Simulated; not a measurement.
## GaP at 12 GPa: from Born charge to LO–TO splitting and polaron coupling

Method: DFT PBE, scalar-relativistic, plane waves, PAW. Plane waves to 420 eV; Γ-centred k mesh 10×10×10; fixed occupations. No spin polarisation. Phonons by linear response, acoustic sum rule imposed.

The cell, relaxed at 12 GPa:
```yaml
crystal:
  lattice:
    - [0.00000, 2.64559, 2.64559]
    - [2.64559, 0.00000, 2.64559]
    - [2.64559, 2.64559, 0.00000]
  atoms:
    - { symbol: Ga, position: [0.00000, 0.00000, 0.00000] }
    - { symbol: P, position: [0.75000, 0.75000, 0.75000] }
```

 The run warned that the force constants aren't converged on this k mesh, so the frequencies and all that is formed from them are rough.

Linear response gives ν_TO = 398.0 cm⁻¹, Born charges ±2.004 e (positive on Ga) and ε∞ = 9.895. The primitive cell holds 37.034 Å³, and the masses are 69.723 and 30.974 amu.

Task: Find ν_LO and the static dielectric constant.

Result: The long-wave field adds a restoring force: ω_LO² − ω_TO² = Z*²e²/(ε_vac ε∞ μV). In these units ν_LO² − ν_TO² = 4.92064×10⁷ Z*²/(μ V ε∞) cm⁻², with μ = m₁m₂/(m₁ + m₂) = 21.446 amu: 25155 cm⁻². So ν_LO = √(398.0² + 25155) = 428.4 cm⁻¹, and the run gives 428.4. Lyddane–Sachs–Teller then gives ε0 = ε∞ (ν_LO/ν_TO)² = 11.47, against 11.47 in the run (it forms both from the same three quantities, so the match checks the arithmetic only). Between ν_TO and ν_LO the dielectric function is negative and an undamped crystal reflects fully: a reststrahlen band from 23.3 to 25.1 μm.

Task: What do the Clausius–Mossotti polarisability and the Szigeti charge come to?

Result: With the Lorentz local field, α = (3V/4π)(ε∞ − 1)/(ε∞ + 2) = 6.61 Å³ for the pair, and e_S = 3Z*/(ε∞ + 2) = 0.51 e. The Born charge includes the electrons' response to the dipole's own local field, and e_S takes that enhancement out. The Lorentz field assumes point-like polarisable ions, a poor picture once ε∞ is this large, since the electron clouds then overlap or are shared, so both numbers are formal here.

Task: How strongly does a slow electron couple to the LO mode?

Result: For one isotropic parabolic band, Fröhlich's constant is α_F = (1/ε∞ − 1/ε0) √(m* Ry/ħω_LO), with Ry = 13.606 eV, ħω_LO = 53.1 meV and m* in free-electron masses: α_F = 0.0139 × 16.00 × √m* = 0.22 √m*. The band mass isn't part of this run; for m* = 0.1, 0.3 and 1 it gives 0.07, 0.12, 0.22. In weak coupling the polaron lies α_F ħω_LO below the band edge (6 meV at m* = 0.3) with a mass m*(1 + α_F/6); past α_F of about 5 or 6 that expansion fails. A semilocal functional's ε∞ tends to be too large, which taken alone lowers α_F.

Cost: 1 run of about 1.5 core-minutes, on Arm Neoverse V1 (shared hosts).

GaP at this pressure behaves as a weakly polar covalent semiconductor, with most of its static screening coming from electrons and only a small part from the lattice. The sp³ bonding electrons are readily polarised, so the large ε∞ weakens the long-range field that separates LO from TO. The Born charge of 2.004 e is still sizeable because it measures charge flowing through the bonds as the sublattices move, and shouldn't be read as a static ionic charge.

The difference of the squared frequencies depends on the Born charge, ε∞, mass and volume, not on the short-range force constants. It is therefore better founded than either frequency, whereas the lattice part of ε0 varies inversely with the square of ν_TO. Weak Fröhlich coupling probably survives a moderate shift in the phonons, since the small ionic contribution to screening sets its scale. For real conduction electrons, the single isotropic mass is a simplification, as GaP's minima lie near X and are strongly anisotropic.
